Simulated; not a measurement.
Input and command of a calculation (plane waves; scalar-relativistic PAW potentials unless the input names others):

```yaml
crystal:
  lattice:
    - [0.0, 4.75916262, 5.19536507]
    - [5.19536507, 0.0, 5.19536507]
    - [5.19536507, 4.75916262, 0.0]
  atoms:
    - { symbol: Li, position: [0.0, 0.0, 0.0] }
    - { symbol: Cl, position: [0.5, 0.5, 0.5] }
basis:
  ecutwfc: 420
kpoints:
  mp_grid: { grid: [8, 8, 8] }
hamiltonian:
  xc: pbe
scf:
  occupations: { method: gaussian, width: 0.02 }
  max_iter: 50
output:
  forces: true
  eigenvalues: true
  stress: true
```

```bash
dft run input.yaml --threads 1 --pin off --max-ram 1331MiB --backend cpu --events-out ev --progress --plain --runs-dir out
```

Abridged log:
```
Basis set: ecut = 420 eV, 5023 PW (Γ), exchange–correlation on 96×100×96 points (8 copies of the dense FFT grid, shifted against one another)
Bands: 9, of which v1, the nominal top of the filled ones, is band 5 counted from 1 (4 counted from 0)
Symmetry: 16 space group operations
k-points: 59 of 512
SCF iter   1: F=—  HF=-1285.427235 eV  |F-HF|=—  |Δ(HF+E_count)|=         —  Δρ=1.66e-2  dr2=3.00e0  ethr=1.77e-3  ⟨swp⟩=5.9  Hψ=3666  notcnv=0
SCF iter   2: F=—  HF=-1284.272144 eV  |F-HF|=—  |Δ(HF+E_count)|=    1.16e0  Δρ=1.08e-2  dr2=4.39e-1  ethr=1.77e-3  ⟨swp⟩=4.0  Hψ=1881  notcnv=0
SCF iter   3: F=—  HF=-1284.193183 eV  |F-HF|=—  |Δ(HF+E_count)|=   7.90e-2  Δρ=2.45e-3  dr2=8.98e-2  ethr=1.77e-3  ⟨swp⟩=2.0  Hψ=1003  notcnv=0
SCF iter   4: F=—  HF=-1284.186918 eV  |F-HF|=—  |Δ(HF+E_count)|=   6.27e-3  Δρ=1.01e-3  dr2=6.67e-3  ethr=8.98e-4  ⟨swp⟩=3.8  Hψ=1034  notcnv=0
SCF iter   5: F=—  HF=-1284.190618 eV  |F-HF|=—  |Δ(HF+E_count)|=   3.70e-3  Δρ=2.88e-4  dr2=1.35e-3  ethr=6.67e-5  ⟨swp⟩=4.0  Hψ=1225  notcnv=0
SCF iter   6: F=—  HF=-1284.190975 eV  |F-HF|=—  |Δ(HF+E_count)|=   3.57e-4  Δρ=7.39e-5  dr2=7.47e-5  ethr=1.35e-5  ⟨swp⟩=2.1  Hψ=937  notcnv=0
SCF iter   7: F=—  HF=-1284.190982 eV  |F-HF|=—  |Δ(HF+E_count)|=   7.48e-6  Δρ=5.33e-6  dr2=4.16e-7  ethr=7.47e-7  ⟨swp⟩=2.0  Hψ=944  notcnv=0
SCF iter   8: F=-1284.190983 eV  HF=-1284.190983 eV  |F-HF|=8.78e-11  |Δ(HF+E_count)|=   5.52e-7  Δρ=7.03e-7  dr2=1.77e-9  ethr=1.00e-9  ⟨swp⟩=6.3  Hψ=3009  notcnv=0
SCF 1 converged in 8 iterations: F = -1284.190983 eV  dr2 = 1.77e-9
SCF converged after 8 iterations
Free energy (F): -1284.190983 eV
Harris-Foulkes:  -1284.190983 eV  (|F-HF|=8.78e-11)
Internal energy: -1284.190983 eV  (E = F + TS)
E sigma→0 (E₀):  -1284.190983 eV
Fermi energy:    -2.678644 eV
--- Forces (eV/Å), atoms counted from 1 ---
  atom   1  Li     0.00000000     0.00000000     0.00000000
  atom   2  Cl     0.00000000     0.00000000     0.00000000
--- Stress (GPa, compression-positive) ---
       -0.897095       0.000000       0.000000
        0.000000      -1.402085       0.000000
        0.000000       0.000000      -0.897095
  P = ⅓ Tr σ = -1.0654 GPa (-10.654 kbar)
```

**Question.** The run was meant for a cell not far from equilibrium. Find the fault.

**Answer.** The fault is a lattice typed in bohr (lattice vectors times 1.890). Setting it back cures it. The run converged all the same, with an energy at zero smearing 1.8 eV/atom above the reference's, pressure -1.07 GPa, largest force 0.000 eV/Å, gap on the mesh 1.68 eV, so convergence alone doesn't show that an input is right. A reference run of the cell with lattice vectors 0.0000 2.5184 2.7493; 2.7493 0.0000 2.7493; 2.7493 2.5184 0.0000 Å and the atoms in their places converged with pressure -2.36 GPa, largest force 0.000 eV/Å, gap on the mesh 5.63 eV.

Time and hardware: of two timed runs behind this (inputs of 2 atoms), the shorter took 1.4 s of wall time and the longer 5.3 s, on one thread (processor not recorded). Of these: PBE single point, 1.4 s. The program was a development build.
